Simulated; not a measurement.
ScAs:

```
As Sc
1.0
     0.00000    2.73200    2.73200
     2.73200    0.00000    2.73200
     2.73200    2.73200    0.00000
As Sc
1 1
Direct
  0.50000 0.50000 0.50000
  0.00000 0.00000 0.00000
```

- Program: an electronic-structure code
- Task: relaxation of cell and atoms
- Functional: BLYP
- Potentials or basis: built-in PAW
- Cutoff: 420 eV (not typed: the program's choice for these potentials)
- k mesh: 8 × 8 × 8
- Occupations: fermi-dirac, width 0.05 eV
- Spin: no spin polarisation

At the start: volume 20.39 Å³/atom.

Problem. Where does the relaxation end?

Solution. It ends after 5 steps and the volume is 21.54 Å³/atom (+5.6 %); space group Fm-3m (No. 225, to 0.05 Å).

The path:
```
step  energy change (eV)  largest force (eV/Å)  volume (Å³)
   1              0.0000                0.0000        40.78
   2             -0.0186                0.0000        44.67
   3             -0.0321                0.0000        43.21
   4             -0.0323                0.0000        43.07
   5             -0.0327                0.0000        43.07
```

Final structure:
```xyz
2
Lattice="0.0000 2.7822 2.7822 2.7822 0.0000 2.7822 2.7822 2.7822 0.0000" Properties=species:S:1:pos:R:3 pbc="T T T"
As    2.7822    2.7822    2.7822
Sc    0.0000    0.0000    0.0000
```

Caveat: the plane-wave basis is chosen anew once the cell has moved, so the energies of steps on either side of that aren't comparable; the PAW data sets come from PBE, with cores solved anew for the run's functional, which leaves a small shift of forces and pressure.

Timing: the BLYP cell relaxation behind this (2 atoms in its input) took 1.6 s of wall time on 2 threads of AMD EPYC 9R45 (Zen 5), with a peak memory of 0.38 GiB. Command: `dft run input.yaml --threads 2 --pin off --max-ram 5632MiB --backend cpu --events-out ev --progress --plain --runs-dir out`. The host was shared, so the time is rough. The program was a development build.
